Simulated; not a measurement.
CaGe2Pd2:

```
CELL_PARAMETERS angstrom
-2.15458 2.15458 5.05605
2.15458 -2.15458 5.05605
2.15458 2.15458 -5.05605
ATOMIC_POSITIONS crystal
Pd 0.25000 0.75000 0.50000
Pd 0.75000 0.25000 0.50000
Ge 0.62379 0.62379 0.00000
Ge 0.37621 0.37621 0.00000
Ca 0.00000 0.00000 0.00000
```

The cell is a database's computed one.

Base run:

- Program: an electronic-structure code
- Functional: PBEsol
- Potentials or basis: built-in PAW
- Cutoff: 420 eV (not typed: the program's choice for these potentials)
- k mesh: 7 × 7 × 7
- Occupations: fermi-dirac, width 0.05 eV
- Spin: spin-orbit coupling, no magnetisation

Its results: band gap on the k mesh none (metal or under the smearing width); pressure -2.1 GPa; largest force 0.126 eV/Å.

Task: The run is repeated on the same cell with these changes: functional from PBEsol to LDA. What comes out?

Result: Band gap on the k mesh none (metal or under the smearing width); pressure -5.4 GPa; largest force 0.275 eV/Å.

LDA binds more tightly than PBEsol, so the same cell stands under less pressure.

Caveats: the PAW data sets come from PBE, with cores solved anew for the run's functional, which leaves a small shift of forces and pressure.

Wall times with 5 atoms in the input: PBEsol band structure with spin-orbit coupling, 1.8 min; LDA band structure with spin-orbit coupling, 1.9 min. They ran on 2 threads of Intel Xeon 6975P-C (Granite Rapids). This isn't a like-for-like benchmark. The hosts were shared, and the program was a development build.
